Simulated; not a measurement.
## Symmetry broken, then relaxed in Sc₂Al

All numbers below come from DFT PBEsol, scalar-relativistic, plane waves, PAW. The runs took a 420 eV cutoff, a Γ-centred 12×12×6 mesh and Gaussian smearing (0.15 eV). No spin polarisation. Energies are free energies at this smearing, counted from the undisturbed cell; pressure is positive in compression.

Reference structure (relaxed at this level; it needn't be the usual structure):

```yaml
crystal:
  lattice:
    - [4.85090, 0.00000, 0.00000]
    - [-2.42545, 4.20100, 0.00000]
    - [0.00000, 0.00000, 6.08545]
  atoms:
    - { symbol: Sc, position: [0.00000, 0.00000, 0.00000] }
    - { symbol: Sc, position: [0.00000, 0.00000, 0.50000] }
    - { symbol: Sc, position: [0.33333, 0.66667, 0.75000] }
    - { symbol: Sc, position: [0.66667, 0.33333, 0.25000] }
    - { symbol: Al, position: [0.33333, 0.66667, 0.25000] }
    - { symbol: Al, position: [0.66667, 0.33333, 0.75000] }
```

The atoms are displaced (Å, in the unstrained cell):

| atom | ux | uy | uz |
| --- | --- | --- | --- |
| Sc1 | -0.011 | -0.030 | -0.047 |
| Sc2 | -0.019 | -0.003 | -0.019 |
| Sc3 | 0.016 | 0.022 | -0.003 |
| Sc4 | -0.090 | 0.030 | 0.024 |
| Al5 | 0.030 | -0.060 | 0.078 |
| Al6 | 0.074 | 0.041 | -0.033 |

The atoms are then relaxed in that fixed cell.

Task: Does the relaxation return to the undisturbed structure?

Result: Yes (up to a choice of domain or origin): same space group and volume, and an energy 0.0 meV/atom from it. The disturbance itself cost 20.6 meV/atom. The final space group reads P6_3/mmc (tolerance 0.05 Å) and the volume changes by 0.00 %.

Final structure:

```
Sc Al
1.0
     4.85090    0.00000    0.00000
    -2.42545    4.20100    0.00000
     0.00000    0.00000    6.08545
Sc Al
4 2
Direct
  0.99995 0.00037 0.00000
  0.00006 0.99981 0.49987
  0.33328 0.66647 0.75048
  0.66666 0.33338 0.24962
  0.33341 0.66674 0.25030
  0.66664 0.33323 0.74974
```

The relaxation, step by step (energy from the first step):

```tsv
step	ΔE (meV/atom)	largest force component (eV/Å)	pressure (GPa)
1	0.0	0.885	n/a
2	-9.9	0.469	n/a
3	-20.6	0.008	n/a
4	-20.6	0.008	n/a
```

Frames along the relaxation (Å, eV/Å):

```xyz
6
Lattice="4.851 0.000 0.000 -2.425 4.201 0.000 0.000 0.000 6.085" Properties=species:S:1:pos:R:3:forces:R:3 pbc="T T T" step=1
Sc   -0.011   -0.030   -0.047    0.025    0.207    0.325
Sc   -0.019   -0.003    3.024    0.053    0.050    0.084
Sc    0.016    2.823    4.561    0.193   -0.045    0.104
Sc    2.336    1.431    1.546    0.885   -0.562   -0.297
Al    0.030    2.740    1.599   -0.714    0.550   -0.335
Al    2.499    1.441    4.531   -0.443   -0.201    0.119
6
Lattice="4.851 0.000 0.000 -2.425 4.201 0.000 0.000 0.000 6.085" Properties=species:S:1:pos:R:3:forces:R:3 pbc="T T T" step=2
Sc   -0.012    0.025    0.049    0.131   -0.182   -0.357
Sc   -0.001    0.011    3.072    0.031   -0.108   -0.168
Sc   -0.013    2.781    4.589   -0.133    0.139   -0.050
Sc    2.484    1.376    1.448   -0.419    0.366    0.469
Al    0.013    2.826    1.483    0.141   -0.254    0.268
Al    2.380    1.383    4.574    0.248    0.040   -0.162
6
Lattice="4.851 0.000 0.000 -2.425 4.201 0.000 0.000 0.000 6.085" Properties=species:S:1:pos:R:3:forces:R:3 pbc="T T T" step=3
Sc   -0.001    0.002    0.000    0.006   -0.008   -0.001
Sc    0.001   -0.001    3.042   -0.003    0.003    0.007
Sc    0.000    2.800    4.567   -0.002    0.005   -0.008
Sc    2.425    1.401    1.519    0.002    0.001    0.003
Al    0.000    2.801    1.523   -0.002   -0.001    0.001
Al    2.426    1.400    4.562    0.000    0.000   -0.001
6
Lattice="4.851 0.000 0.000 -2.425 4.201 0.000 0.000 0.000 6.085" Properties=species:S:1:pos:R:3:forces:R:3 pbc="T T T" step=4
Sc   -0.001    0.002    0.000    0.006   -0.008   -0.001
Sc    0.001   -0.001    3.042   -0.003    0.003    0.007
Sc    0.000    2.800    4.567   -0.002    0.005   -0.008
Sc    2.425    1.401    1.519    0.002    0.001    0.003
Al    0.000    2.801    1.523   -0.002   -0.001    0.001
Al    2.426    1.400    4.562    0.000    0.000   -0.001
```

Cost: 3 runs of about 12 core-minutes in all, on Arm Neoverse V2 (shared hosts).